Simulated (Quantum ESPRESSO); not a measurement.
# HgF2: equation of state with LDA

HgF2:

```xyz
3
Lattice="0.0000 2.7700 2.7700 2.7700 0.0000 2.7700 2.7700 2.7700 0.0000" Properties=species:S:1:pos:R:3 pbc="T T T"
Hg    0.0000    0.0000    0.0000
F     4.1550    4.1550    4.1550
F     1.3850    1.3850    1.3850
```

- Program: Quantum ESPRESSO 7.5
- Task: equation of state
- Functional: LDA
- Potentials or basis: GBRV 1.5 LDA
- Cutoff: 612 eV
- Density cutoff: 4898 eV
- k mesh: 8 × 8 × 8
- Occupations: fermi-dirac, width 0.05 eV
- Spin: no spin polarisation
- Form of the LDA correlation: PZ81
- Mixing beta: 0.5
- Most SCF iterations: 120
- SCF threshold: 6e-10 Ry

The equilibrium volume is 13.59 Å³/atom and the bulk modulus is 120 GPa. The pressure derivative of the bulk modulus is 5.2.

Energy against volume, from the lowest point:
```tsv
volume (Å³/atom)	energy (meV/atom)
13.319	2.03
13.603	0.00
13.886	2.31
14.169	8.56
14.453	18.16
14.736	30.75
15.019	45.96
```

All runs of the series together: 49 s on 2 threads of Intel(R) Xeon(R) 6975P-C (Granite Rapids), with other jobs on the host.

Spin-orbit coupling is left out, which matters for the levels of Hg. LDA usually gives volumes a few per cent too small.
